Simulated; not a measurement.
# Formation energy of CrSBr

Level of theory: DFT, r²SCAN, scalar-relativistic, collinear spin; plane waves to 500 eV with PAW datasets, 8×6×4 k-mesh, Gaussian smearing of 0.05 eV. The datasets are the program's generated set soft_2.

The chain of runs began from a structure of the Materials Project database, expanded in volume; all values here are this work's own. Such entries can be computed or ordered models and not known phases.

Symmetry: Pmmn, No. 59, orthorhombic system. The conventional cell has a = 3.539 Å, b = 4.757 Å, c = 8.397 Å, α = 90.00°, β = 90.00°, γ = 90.00°. Br (site symmetry mm2) has 2 Cr at 2.51 Å as nearest neighbours. Cr (site symmetry mm2) is surrounded by 4 S at 2.39 to 2.42 Å and 2 Br at 2.51 Å. S (site symmetry mm2) has 4 Cr at 2.39 to 2.42 Å as nearest neighbours. (Shells end 15 % past the nearest neighbour.)

The elements were computed in their standard states with the same datasets, cutoff and functional. The compound's run is ferromagnetic, with site spin moments Cr 2.79; S -0.12 μB. Absolute energies hang on the potentials; compare differences alone.

Energy of the relaxed cell (6 atoms, smearing extrapolated to zero): -14169.242 eV. Elements, in eV/atom: Br -2792.859, Cr -3382.714, S -905.816.

Question: What is the formation energy?

Answer: [-14169.242 − (2 × -2792.859 + 2 × -3382.714 + 2 × -905.816)] / 6 = -1.08 eV/atom, or -104 kJ per mole of atoms.

The value is for 0 K, without zero-point energy. Uncorrected semilocal values for oxides, chalcogenides and halides often miss by tenths of an eV an atom. A negative value shows stability against the elements alone, not against other compounds or structures.

Bader charges against formal ones: Br −0.52 (−1), Cr +1.43 (+3), S −0.91 (−2). The cations give up 48 % of the formal charge; Bader charges stay under formal ones because the anions' density reaches into the cations' basins, the more so the higher the formal charge and the softer the anion.

The run wasn't fully tested for a lower electronic state. Site moments are of spin, integrated over atomic spheres. The structure is built of weakly bound layers, and this functional has no dispersion term, so their spacing and all that hangs on it (volume, the soft elastic constants, low modes, dielectric constants) are poorly given.

A run of the calculation behind this (6 atoms in its input, 3 SCF iterations) took 2 min of wall time on 4 threads of Arm Neoverse V2, with a peak memory of 1.7 GiB. Launch command: `dft run input.yaml --threads 4 --pin off --max-ram 7168MiB --backend cpu --events-out ev --progress --plain --runs-dir out`. The host was shared, and the program was a development build.
